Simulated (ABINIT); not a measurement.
Sn2Ir:

```
Ir Sn
1.0
     0.00000    3.16900    3.16900
     3.16900    0.00000    3.16900
     3.16900    3.16900    0.00000
Ir Sn
1 2
Direct
  0.00000 0.00000 0.00000
  0.75000 0.75000 0.75000
  0.25000 0.25000 0.25000
```

Base run:

```yaml
Program: ABINIT 10.8.3 (patched build)
Functional: BLYP
Potentials_or_basis: JTH PAW PBE v2.0
Cutoff: 707 eV
k_mesh: 7 × 7 × 7
Occupations: fermi-dirac, width 0.05 eV
Spin: no spin polarisation
```

Its results: band gap on the k mesh none (metal or under the smearing width); pressure 12.4 GPa.

**Question.** After a change of settings the same cell gave: band gap on the k mesh none (metal or under the smearing width); pressure -0.1 GPa. Which change was it?
A. functional from BLYP to PBEsol
B. functional from BLYP to SCAN
C. functional from BLYP to LDA
D. functional from BLYP to r2SCAN

**Answer.** A.

PBEsol binds more tightly than BLYP, so the same cell stands under less pressure.

Caveats: the PAW data sets were made with another functional, which shifts forces and pressure a little; spin-orbit coupling is left out, which moves the levels of the heavy elements.

Cost: 6 timed runs behind this (inputs of 3 atoms) took 4.2 to 12 min of wall time each (median 4.4 min), on one thread of Arm Neoverse V2. Of these: BLYP band structure, 4.2 min; LDA band structure, 4.3 min; r2SCAN band structure, 12 min; SCAN band structure, 12 min. Each time covers all that its run computed. The hosts were shared, so the times are rough.
